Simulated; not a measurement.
ZrSeS under changes of volume

One of the cells (25.311 Å³/atom); the others are scaled copies at fixed shape and fractional positions:

```xyz
3
Lattice="3.7500 0.0000 0.0000 -1.8750 3.2476 0.0000 0.0000 0.0000 6.2348" Properties=species:S:1:pos:R:3 pbc="T T T"
Zr    0.0000    0.0000    0.0780
Se    1.8750    1.0825    4.6972
S     0.0000    2.1651    1.4596
```

The cell comes from a database or a generator and needn't be the stable form of this composition.

| Property | Result |
| --- | --- |
| Program | unnamed code |
| Functional | PBEsol |
| Potentials or basis | built-in PAW |
| Cutoff | 420 eV (not typed: the program's choice for these potentials) |
| k mesh | 8 × 8 × 5 |
| Occupations | fermi-dirac, width 0.05 eV |
| Spin | no spin polarisation |

```csv
volume (Å³/atom),energy over the lowest point (meV/atom),pressure (GPa),gap on the mesh (eV),largest force (eV/Å)
23.792,?,?,?,?
24.298,0.10,0.9,0.59,0.383
24.804,0.00,-0.8,0.62,0.139
25.311,5.24,-2.4,0.65,0.178
25.817,15.29,-3.9,0.67,0.382
26.323,29.66,-5.2,0.69,0.572
26.829,47.94,-6.4,0.71,0.749
```

Question: What does the run at 23.792 Å³/atom give?

Answer: Energy over the lowest point 6.13 meV/atom; pressure 2.9 GPa; gap on the mesh 0.56 eV; largest force 0.647 eV/Å.

Worked out: A Birch-Murnaghan fit of order 3 (a polynomial in V^(-2/3)) to the other rows has its minimum at 24.56 Å³/atom with B0 = V·E''(V) = 86 GPa and B' = 4.1 at fixed shape and positions, which overstates the stiffness. It gives 6.12 meV/atom at 23.792 Å³/atom, against the run's 6.13, and -dE/dV = 2.9 GPa, against 2.9. A straight line through the other rows of the gap, of slope 1.2 eV per unit of ln V, extrapolates to 0.57 eV, against the run's 0.56.

Energies are extrapolated to zero smearing.

Caveats: odd divisions of the mesh miss points on the zone boundary, where band edges often lie, so the gap on the mesh can be too wide; this functional lacks dispersion, which binds the layers, so the pressure and a relaxed spacing across them are unreliable; the PAW data sets come from PBE, with cores solved anew for the run's functional, which leaves a small shift of forces and pressure.

A mesh can miss the band edges. Spin-orbit coupling on Se, Zr is left out.

Cost: 7 timed runs behind this (PBEsol single point; inputs of 3 atoms) needed 3.4 to 5.7 s of wall time each (median 3.8 s), on one thread of Intel Xeon at 2.3 GHz. Launch command: `dft run input.yaml --threads 1 --pin off --max-ram 3584MiB --backend cpu --events-out ev --progress --plain --runs-dir out`. The hosts were shared, so the times are rough. The program was a development build.
